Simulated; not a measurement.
**Response of ZrS2 to small distortions**

```yaml
crystal:
  lattice:
    - [3.63000, 0.00000, 0.00000]
    - [-1.81500, 3.14367, 0.00000]
    - [0.00000, 0.00000, 5.85000]
  atoms:
    - { symbol: Zr, position: [0.00000, 0.00000, 0.00000] }
    - { symbol: S, position: [0.33333, 0.66667, 0.24920] }
    - { symbol: S, position: [0.66667, 0.33333, 0.75080] }
```

Atom numbers follow the list: Zr1, S2, S3.

Conventional cell: a = 3.630 Å, b = 3.630 Å, c = 5.850 Å, α = 90.00°, β = 90.00°, γ = 120.00°. Around Zr (atom 1) lie 6 S at 2.55 Å. S (atom 2) is surrounded by 3 Zr at 2.55 Å.

The cell is COD entry 5910006, as deposited and not checked against the literature; nothing was relaxed.

Computed with DFT, PBE, all-electron PAW with datasets made for the crystal, scalar-relativistic.

Sampling and basis: a Γ-centred 10×10×5 k mesh, Fermi–Dirac smearing of 0.01 eV, cutoff 240 eV (chosen by the program for this cell), no spin polarisation.

The unchanged cell is at 3.03 GPa.

Semilocal functionals give too small gaps.

x, y and z are the Cartesian axes of the cell as listed; fractional coordinates follow a strain, and an engineering shear is twice the off-diagonal strain component.

Vzz stands for the principal value of largest size of the field-gradient tensor, whatever its axis.

Spin–orbit coupling is left out, which moves gradients at and beside heavy atoms by some per cent and at worst by a factor of two.

With this change (equal xy, yz and zx engineering shear strains of -2 %), what becomes of the energy and stress and forces and field gradients and gap?

Energy change +5 meV/atom; stress change (xx, yy, zz, yz, xz, xy) -0.54, 0.66, 0.06, 1.60, 0.99, 0.71 GPa, compression positive; change of the force on S2 (0.131, 0.215, 0.010) eV/Å; Vzz in 10²¹ V/m²: Zr1 -1.32 → -2.47 (η = 0.55), S2 0.14 → -0.85 (η = 0.66); gap on the k mesh 0.84 → 0.75 eV.

With this change (equal xy, yz and zx engineering shear strains of +1 %), what becomes of the energy and stress and forces and field gradients and gap?

Energy change +1 meV/atom; stress change (xx, yy, zz, yz, xz, xy) 0.28, -0.25, 0.02, -0.78, -0.52, -0.36 GPa, compression positive; change of the force on S2 (-0.069, -0.104, 0.002) eV/Å; Vzz in 10²¹ V/m²: Zr1 -1.32 → -1.51 (η = 0.93), S2 0.14 → 0.45 (η = 0.41); gap on the k mesh 0.84 → 0.79 eV.

With this change (equal xy, yz and zx engineering shear strains of +3 %), what becomes of the energy and stress and forces and field gradients and gap?

Energy change +11 meV/atom; stress change (xx, yy, zz, yz, xz, xy) 0.85, -0.57, 0.14, -2.32, -1.62, -1.07 GPa, compression positive; change of the force on S2 (-0.211, -0.305, 0.020) eV/Å; Vzz in 10²¹ V/m²: Zr1 -1.32 → 3.45 (η = 0.38), S2 0.14 → 1.27 (η = 0.47); gap on the k mesh 0.84 → 0.67 eV.

With equal xy, yz and zx engineering shear strains of -3 %: energy change +11 meV/atom; stress change (xx, yy, zz, yz, xz, xy) -0.79, 1.08, 0.15, 2.41, 1.46, 1.05 GPa, compression positive; change of the force on S3 (-0.194, -0.325, -0.022) eV/Å; Vzz in 10²¹ V/m²: Zr1 -1.32 → -3.49 (η = 0.46), S2 0.14 → -1.27 (η = 0.63); gap on the k mesh 0.84 → 0.68 eV.

With equal xy, yz and zx engineering shear strains of -1 %: energy change +1 meV/atom; stress change (xx, yy, zz, yz, xz, xy) -0.27, 0.30, 0.02, 0.79, 0.50, 0.36 GPa, compression positive; change of the force on S2 (0.067, 0.106, 0.002) eV/Å; Vzz in 10²¹ V/m²: Zr1 -1.32 → -1.64 (η = 0.56), S2 0.14 → -0.43 (η = 0.77); gap on the k mesh 0.84 → 0.80 eV.

With this change (equal xy, yz and zx engineering shear strains of +2 %), what becomes of the energy and stress and forces and field gradients and gap?

Energy change +5 meV/atom; stress change (xx, yy, zz, yz, xz, xy) 0.56, -0.44, 0.06, -1.56, -1.06, -0.71 GPa, compression positive; change of the force on S2 (-0.139, -0.206, 0.009) eV/Å; Vzz in 10²¹ V/m²: Zr1 -1.32 → 2.43 (η = 0.57), S2 0.14 → 0.86 (η = 0.45); gap on the k mesh 0.84 → 0.73 eV.

Run times: 7 timed runs behind this (inputs of 3 atoms) took 22 to 47 s of wall time each (median 44 s), on one thread of Arm Neoverse V1 or Intel Xeon Platinum 8259CL (Skylake/Cascade Lake). Launch command of the longest: `dft run input.yaml --threads 1 --pin off --max-ram 4096MiB --backend cpu --events-out ev --progress --plain --runs-dir out`. The hosts were shared with other jobs. The program was a development build.
